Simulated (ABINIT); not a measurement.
The system is SiRu.

```
Ru Si
1.0
     2.91612    0.00000    0.00000
     0.00000    2.91612    0.00000
     0.00000    0.00000    2.91612
Ru Si
1 1
Cartesian
  0.0000 0.0000 0.0000
  1.4581 1.4581 1.4581
```

The cell comes from a database or a generator and needn't be the stable form of this composition.

Base run:

| Item | Value |
| --- | --- |
| Program | ABINIT 10.8.3 (patched build) |
| Functional | SCAN |
| Potentials or basis | JTH PAW PBE v2.0 |
| Cutoff | 490 eV |
| k mesh | 9 × 9 × 9 |
| Occupations | fermi-dirac, width 0.05 eV |
| Spin | no spin polarisation |

Its results: band gap on the k mesh none (metal or under the smearing width); pressure -6.0 GPa.

**Question.** The run is repeated on the same cell with these changes: functional from SCAN to WC. What comes out?

**Answer.** Band gap on the k mesh none (metal or under the smearing width); pressure 0.5 GPa.

Caveats: the PAW data sets were made with another functional, which shifts forces and pressure a little.

Wall time of the runs with 2 atoms in the input: WC single point, 46 s; SCAN single point, 83 s. They ran on one thread of Arm Neoverse V1. Launch command: `abinit run.abi > log 2>&1`. The times give a sense of scale, and aren't a controlled comparison. The hosts were shared, so the times are rough.
